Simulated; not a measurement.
**Lu and Y sharing the Lu sites of LuNi2B2C**

All numbers are calculated (PBE, no spin polarisation, no spin-orbit coupling; PAW set soft_2, 420 eV, k-mesh 4×4×4), not measured.

End member LuNi2B2C, relaxed:

```
B C Lu Ni
1.0
    -1.73553    5.20658    5.27694
     5.20658    1.73553   -5.27694
    -5.20658   -1.73553   -5.27694
B C Lu Ni
10 5 5 10
Cartesian
  -5.2066 1.7355 -1.4923
  1.7355 1.7355 -1.4923
  -1.7355 1.7355 -1.4923
  0.0000 0.0000 -6.7692
  1.7355 5.2066 -1.4923
  3.4711 3.4711 -3.7846
  0.0000 0.0000 -3.7846
  -3.4711 0.0000 -3.7846
  -3.4711 3.4711 -3.7846
  0.0000 3.4711 -3.7846
  -1.7355 1.7355 0.0000
  -1.7355 5.2066 0.0000
  -3.4711 0.0000 -5.2769
  1.7355 5.2066 0.0000
  0.0000 3.4711 -5.2769
  -1.7355 1.7355 -5.2769
  0.0000 0.0000 0.0000
  1.7355 1.7355 -5.2769
  -3.4711 3.4711 0.0000
  0.0000 3.4711 0.0000
  -1.7355 3.4711 -2.6385
  0.0000 1.7355 -7.9154
  1.7355 3.4711 -2.6385
  -1.7355 0.0000 -2.6385
  0.0000 5.2066 2.6385
  0.0000 1.7355 -2.6385
  0.0000 5.2066 -2.6385
  -1.7355 0.0000 -7.9154
  -1.7355 3.4711 2.6385
  -3.4711 1.7355 -2.6385
```

The end members, relaxed in this structure: Lu: 10.60 Å³ an atom; Y: 10.89 Å³ an atom. The 5 Lu sites of a small cell are then shared in one or more ways, and cell and atoms relax.

**Question.** What does mixing cost, and does the volume follow the mean of the end members?

**Answer.** 

```json
{"sites taken": "2 Lu, 3 Y", "mixing energy (meV a mixed site)": "3.0", "volume (Å³ an atom)": "10.77", "volume over the mean of the ends (%)": "0.0"}
{"sites taken": "3 Lu, 2 Y", "mixing energy (meV a mixed site)": "3.1", "volume (Å³ an atom)": "10.71", "volume over the mean of the ends (%)": "0.0"}
{"sites taken": "4 Lu, 1 Y", "mixing energy (meV a mixed site)": "1.9", "volume (Å³ an atom)": "10.65", "volume over the mean of the ends (%)": "0.0"}
```

Mixing costs or gains less than 20 meV a site, which is within the noise of k mesh and relaxation, so the sign isn't settled. Ideal mixing entropy is worth up to 18 meV a site at 300 K and 60 meV at 1000 K, so the crystal should mix when hot.

One relaxed mixed cell (Y3Lu2Ni10B10C5):

```
mixed
1.0
    -1.7558    5.2687    5.2393
     5.2672    1.7562   -5.2394
    -5.2678   -1.7558   -5.2399
B C Lu Y Ni
10 5 2 3 10
Direct
  0.5985 0.0414 0.8423
  0.2006 0.4433 0.0427
  0.3997 0.2431 0.4418
  0.9992 0.6424 0.6422
  0.7977 0.8414 0.2417
  0.3998 0.9584 0.1572
  0.9991 0.3573 0.3571
  0.2005 0.1581 0.7576
  0.7978 0.5564 0.9566
  0.5985 0.7567 0.5576
  0.4030 0.1045 0.2990
  0.9992 0.4998 0.4997
  0.2077 0.3048 0.9032
  0.7906 0.6948 0.0961
  0.5954 0.8953 0.7005
  0.3976 0.5988 0.7990
  0.6007 0.4008 0.2003
  0.9992 0.9999 0.9997
  0.1974 0.7997 0.3981
  0.8009 0.2000 0.6013
  0.6988 0.5497 0.6495
  0.2995 0.9500 0.8499
  0.4991 0.7503 0.2501
  0.0994 0.1499 0.4495
  0.8989 0.3494 0.0494
  0.2996 0.4501 0.3499
  0.8987 0.8497 0.5498
  0.0995 0.6503 0.9499
  0.6987 0.0497 0.1495
  0.4992 0.2494 0.7493
```

Caveats: a metal with Cr, Mn, Fe, Co or Ni was run without spin, and may be magnetic; a small cell repeats its arrangement periodically, so this isn't a truly random crystal; the end members kept the symmetry of the structure while the mixed cells were free to distort, which can lower these; an end member made by putting another element on the site need not exist, and other phases weren't compared.

Wall-clock times, where recorded: PBE single point (2 runs, 30 atoms), 7.5 to 12 s each; PBE cell relaxation (5 runs, 6 to 30 atoms), 16 s to 6 min each. They ran on 8 threads of Arm Neoverse V2. Launch command: `dft run input.yaml --threads 8 --pin off --max-ram 14336MiB --backend cpu --events-out ev --progress --plain --runs-dir out`. This isn't a like-for-like benchmark. The hosts were shared, and the program was a development build.
